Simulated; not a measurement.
## LiH under compression and expansion

```cif
data_structure
_symmetry_space_group_name_H-M 'Fm-3m'
_symmetry_Int_Tables_number 225
_cell_length_a 4.0650
_cell_length_b 4.0650
_cell_length_c 4.0650
_cell_angle_alpha 90.000
_cell_angle_beta 90.000
_cell_angle_gamma 90.000
_cell_volume 67.17
loop_
_atom_site_label
_atom_site_type_symbol
_atom_site_symmetry_multiplicity
_atom_site_Wyckoff_symbol
_atom_site_fract_x
_atom_site_fract_y
_atom_site_fract_z
_atom_site_occupancy
Li1 Li 4 a 0.00000 0.00000 0.00000 1
H1 H 4 b 0.50000 0.00000 0.00000 1
```

The runs use the primitive cell with vectors (0.000, 2.033, 2.033), (2.033, 0.000, 2.033), (2.033, 2.033, 0.000) Å, to which the k mesh refers.

The cell is COD entry 1010896, as deposited and not checked against the literature; nothing was relaxed. It differs from other determinations.

Levels of theory: DFT, PBE, all-electron LAPW, scalar-relativistic; DFT, PBE, PAW with the program's default frozen-core files, scalar-relativistic.

For LAPW: a Γ-centred 11×11×11 k mesh, Fermi–Dirac smearing of 0.03 eV, basis error target 1 meV/atom, no spin polarisation. PAW takes a cutoff of 420 eV at this cell. The runs share mesh, smearing and spin set-up. Plane-wave (PAW) pressures include the program's estimate of the Pulay term.

The cell above is scaled evenly, with fractional coordinates and shape held.

```tsv
V/V(cell)	V (Å³/atom)	P, LAPW (GPa)	P, PAW (GPa)	gap on the k mesh, LAPW (eV)	free energy over the lowest listed, PAW (meV/atom)
0.9600	8.061	-0.10	-0.08	3.18	0.0
0.9800	8.228	?	?	?	?
1.0000	8.396	-1.47	-1.46	3.20	1.7
1.0200	8.564	-2.06	-2.06	3.21	3.5
1.0400	8.732	-2.61	-2.61	3.22	6.0
```

Fill in the row V/V(cell) = 0.9800.

P, LAPW (GPa) = -0.81, P, PAW (GPa) = -0.80, gap on the k mesh, LAPW (eV) = 3.19, free energy over the lowest listed, PAW (meV/atom) = 0.5.

Cost: 10 timed runs behind this (inputs of 2 atoms) took 1.6 to 10 s of wall time each (median 2.2 s), on one thread (processor not recorded). The program was a development build.
